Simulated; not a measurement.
Runs of the program on Sn. The structure is tetragonal, space group I4_1/amd (No. 141). The conventional cell has a = 5.880 Å, b = 5.880 Å, c = 3.199 Å, α = 90.00°, β = 90.00°, γ = 90.00°. Sn (site symmetry -4m2) is surrounded by 6 Sn at 3.05 to 3.20 Å.

```tsv
level	cell	target pressure (GPa)	gap on the mesh (eV)	pressure (GPa)	relaxed volume (Å³/atom)
PBE	relaxed	-	none	0.0	28.43
PBE	relaxed to 30 GPa	30	none	30.0	-
PBE+D4	relaxed	-	none	0.0	(a)
PBE+D3(BJ)-ATM	relaxed	-	none	0.0	27.32
PBE+D3(BJ)	relaxed	-	none	0.0	27.22
PBE	relaxed	0	none	0.0	28.43
PBE	relaxed to 20 GPa	20	none	20.0	-
PBE	relaxed to 2 GPa	2	none	2.0	-
```

Alike in all rows: task relaxation of cell and atoms; potentials or basis built-in PAW; no spin polarisation; k mesh 9 × 9 × 9; cutoff (eV) 420; smearing fermi-dirac 0.05 eV.

Q: Fill in the values left out.

A: (a) 27.18.

Caveats: the plane-wave basis is chosen anew once the cell has moved, so the energies of steps on either side of that aren't comparable; pairwise dispersion overbinds metals, which lowers pressure and volume (some runs); the volume moved by over 15 % (some runs).

A k mesh can miss the band edges, and the runs leave out spin-orbit coupling on Sn.

A gap of «none» marks a metal or a gap under the smearing width.

Cost: 8 timed runs behind this (inputs of 2 atoms) needed 4.2 to 8.6 s of wall time each (median 4.3 s), on 2 threads of Intel Xeon 6975P-C (Granite Rapids). Of these: PBE+D3(BJ) cell relaxation, 4.3 s; PBE cell relaxation (5 runs), 4.2 to 8.6 s each; PBE+D4 cell relaxation, 4.4 s. The times give a sense of scale, and aren't a controlled comparison. The hosts were shared with other jobs. The program was a development build.
